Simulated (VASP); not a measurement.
Input of a VASP 6.6.1 run:

The input run.py:

```python
from ase.calculators.vasp import Vasp
from ase.dft.bandgap import bandgap
from ase.io import read

atoms = read('POSCAR')
calc = Vasp(
    directory='calc',
    xc='pbesol',
    pp='PBE',
    setups='gw',
    prec='Accurate',
    encut=550,
    ediff=1e-06,
    ismear=0,
    sigma=0.1,
    lreal=False,
    lasph=True,
    nelm=80,
    algo='Normal',
    isif=2,
    lwave=False,
    lcharg=False,
    kpts=[10, 10, 8],
    gamma=True,
    nbands=16,
)
atoms.calc = calc

print('energy (eV):', atoms.get_potential_energy())
print('free energy (eV):', atoms.get_potential_energy(force_consistent=True))
print('forces (eV/A):')
print(atoms.get_forces())
print('stress (eV/A^3, Voigt):', atoms.get_stress())
print('Fermi level (eV):', calc.get_fermi_level())
gap, top, bottom = bandgap(calc)
print('band gap (eV):', gap, 'from (spin, k, band)', top, 'to', bottom)
```

Contents of POSCAR:

```
TiO
1.0
    3.0310000000      0.0000000000      0.0000000000
   -1.5155000000      2.6249229989      0.0000000000
    0.0000000000      0.0000000000      3.2377000000
Ti O
1 1
Direct
    0.6666666667      0.3333333333      0.0000000000
    0.0000000000      0.0000000000      0.5000000000
```

Potentials or basis: VASP PAW PBE potentials, release 64 (Ti_sv_GW, O_GW).

Command:

```bash
$ python run.py
```

Question: Estimate the pressure.

Answer: -41.4 GPa.

Question: Predict the band gap on the k mesh.

Answer: None (metal or under the smearing width).

Stress tensor (GPa, compression positive):
```
-34.71   0.00   0.00
  0.00 -34.71   0.00
  0.00   0.00 -54.69
```

Caveat: the pressure on the cell as given is tens of GPa; the PAW data sets were made with another functional, which shifts forces and pressure a little; semilocal functionals often make such compounds metallic where correlation or magnetic order opens a gap, which also shifts bond lengths.

Run time: the PBEsol single point behind this (2 atoms in its input) took 22 s (wall time) on one MPI rank of Intel Xeon Platinum 8488C (Sapphire Rapids). The host was shared, so the time is rough.
